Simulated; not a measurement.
SnPd (Pnma) under several functionals

Plane-wave DFT with scalar-relativistic PAW potentials. The same structure was relaxed (cell and atoms, symmetry kept) in separate runs at each level. No spin polarisation.

```csv
level,cutoff (eV),k mesh,V (Å³/atom),a (Å),b (Å),c (Å),B0 (GPa)
PBEsol,420,6×10×6,18.961,6.127,3.930,6.298,115
r2SCAN,500,6×10×6,19.445,6.150,3.913,6.465,–
PBE,420,6×10×6,19.965,6.218,3.990,6.438,–
```

Where does PBE+D3(BJ) (420 eV, k mesh 6×10×6) fall?

V (Å³/atom) 19.127, a (Å) 6.156, b (Å) 3.951, c (Å) 6.291. Its volume is between those of PBEsol and r2SCAN. The usual order of volumes, PBEsol < PBE, holds here (18.961, 19.965 Å³/atom). As a rule PBEsol, built on the gradient expansion of slowly varying densities, lies between LDA and PBE; PBE's stronger gradient term for exchange weakens bonds. Adding D3 to PBE changes the volume by -4.2 %; the term is attractive, so it pulls cells in. In metals the pairwise form ignores screening by the conduction electrons, so it can pull in too far. r2SCAN lies 2.6 % under PBE in volume.

Run times: 9 of the runs behind this (inputs of 8 atoms) took 2.8 to 15 min of wall time each (median 4 min), on 2 threads of various AMD EPYC, Arm Neoverse and Intel Xeon processors. The hosts were shared, so the times are rough. The program was a development build.
